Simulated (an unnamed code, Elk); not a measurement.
## ScAg: computed DOS

Space group Pm-3m (No. 221). a = 3.421 Å, b = 3.421 Å, c = 3.421 Å, α = 90.00°, β = 90.00°, γ = 90.00°
```tsv
atom	site	symmetry	x	y	z
Sc	1b	m-3m	0.5000	0.5000	0.5000
Ag	1a	m-3m	0.0000	0.0000	0.0000
```

The runs use the primitive cell with vectors (3.421, 0.000, 0.000), (0.000, 3.421, 0.000), (0.000, 0.000, 3.421) Å, to which the k mesh refers.

The cell is the one relaxed in the Materials Project (mp-11237), not relaxed further here; entries there can be hypothetical.

Level of theory: Elk 11.2.3 with local patches, DFT, PBE, all-electron APW+lo, Dirac cores, scalar-relativistic bands.

Sampling and basis: a Γ-centred 10×10×10 k mesh, Fermi–Dirac smearing of 0.0816 eV, R·Kmax = 8 on the mean sphere radius, lmax = 10, no spin polarisation; the unnamed code's LAPW agrees with Elk's plain run of this crystal in finding no gap (where the two part, Elk's levels and gaps are left out).

Which of the resolved shells contributes most within 0.3 eV of the Fermi level?

Sc d, with 45 % of all states there; Ag p follows with 8 %.

Where is the centre of the filled Ag d states between -15 eV and the top of the filled states?

-4.90 eV from the Fermi level.

Tabulate the density of states.

States per eV and cell, averaged over 0.6 eV, from -7.3 to 5.9 eV, with energies (bin centres) from the Fermi level; empty bins are left out. The partial columns, the largest 4 alone, are parts inside the muffin-tin spheres by angular momentum, or the part between the spheres (interstitial), summed over atoms of an element.
| E (eV) | total | Ag d | Sc d | interstitial | Ag p |
| --- | --- | --- | --- | --- | --- |
| -7.1 | 0.01 | 0.00 | 0.00 | 0.00 | 0.00 |
| -6.5 | 0.11 | 0.00 | 0.00 | 0.06 | 0.00 |
| -5.9 | 1.25 | 0.77 | 0.02 | 0.31 | 0.01 |
| -5.3 | 8.39 | 6.82 | 0.13 | 1.13 | 0.03 |
| -4.8 | 7.13 | 6.31 | 0.09 | 0.60 | 0.03 |
| -4.2 | 1.44 | 1.10 | 0.01 | 0.21 | 0.02 |
| -3.6 | 0.52 | 0.12 | 0.02 | 0.22 | 0.03 |
| -3.0 | 0.65 | 0.12 | 0.05 | 0.27 | 0.04 |
| -2.4 | 0.82 | 0.14 | 0.10 | 0.32 | 0.04 |
| -1.9 | 0.67 | 0.09 | 0.12 | 0.27 | 0.05 |
| -1.3 | 0.66 | 0.06 | 0.14 | 0.30 | 0.09 |
| -0.7 | 1.52 | 0.10 | 0.44 | 0.65 | 0.21 |
| -0.1 | 1.65 | 0.12 | 0.62 | 0.62 | 0.18 |
| 0.5 | 2.86 | 0.19 | 1.53 | 0.91 | 0.16 |
| 1.0 | 2.22 | 0.08 | 1.46 | 0.55 | 0.08 |
| 1.6 | 2.64 | 0.09 | 1.87 | 0.54 | 0.09 |
| 2.2 | 3.52 | 0.18 | 2.70 | 0.54 | 0.04 |
| 2.8 | 1.57 | 0.08 | 1.18 | 0.25 | 0.02 |
| 3.3 | 1.18 | 0.03 | 0.85 | 0.20 | 0.05 |
| 3.9 | 1.38 | 0.04 | 0.85 | 0.29 | 0.08 |
| 4.5 | 0.77 | 0.03 | 0.37 | 0.21 | 0.07 |
| 5.1 | 0.55 | 0.02 | 0.19 | 0.18 | 0.06 |
| 5.7 | 0.56 | 0.01 | 0.18 | 0.15 | 0.05 |

Wall times with 2 atoms in the input: unnamed code, 18 s, on one thread (processor not recorded). The unnamed code was a development build.
